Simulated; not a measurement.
## Zr$_{2}$SN$_{2}$ (P-3m1), clamped-ion strain scan

The calculation used DFT PBE, scalar-relativistic, plane waves, PAW. Settings: plane waves to 420 eV, k-mesh 9×9×4 (Γ-centred), Gaussian smearing 0.05 eV. No spin polarisation. Energies are free energies at this smearing, counted from the undisturbed cell; pressure is positive in compression.

Zero of the scan (as given, not relaxed at this level; it stands at -0.6 GPa, and it needn't be the usual structure):

```
Zr S N
1.0
     3.60500    0.00000    0.00000
    -1.80250    3.12202    0.00000
     0.00000    0.00000    6.41200
Zr S N
2 1 2
Direct
  0.66667 0.33333 0.27930
  0.33333 0.66667 0.72070
  0.00000 0.00000 0.00000
  0.66667 0.33333 0.62870
  0.33333 0.66667 0.37130
```

The cell is strained by ε times the Voigt pattern (0, 0, 1, 0, 0, 0) (xx, yy, zz, yz, xz, xy; engineering shear) with fractional coordinates fixed.

```
      ε  ΔE (meV/atom) stress summed along the pattern (GPa, tension positive) pressure (GPa) gap on the mesh (eV)
-0.1000          144.1                                                   -36.22            23.2                  0.95
-0.0750           76.0                                                   -24.62            15.7                  0.92
-0.0500           31.8                                                   -14.93             9.3                  0.89
-0.0250            7.5                                                    -6.83             3.9                  0.86
 0.0000            0.0                                                    -0.06            -0.6                  0.82
 0.0250            6.4                                                     5.59            -4.5                  0.80
 0.0500           24.5                                                    10.31            -7.7                  0.78
 0.0750           52.3                                                    14.23           -10.4                  0.78
 0.1000           88.1                                                    17.49           -12.7                  0.79
```

Cost: 9 of the runs behind this (PBE single point; inputs of 5 atoms) took 4.5 to 5.9 s of wall time each (median 5.2 s), on one thread (processor not recorded). The program was a development build.
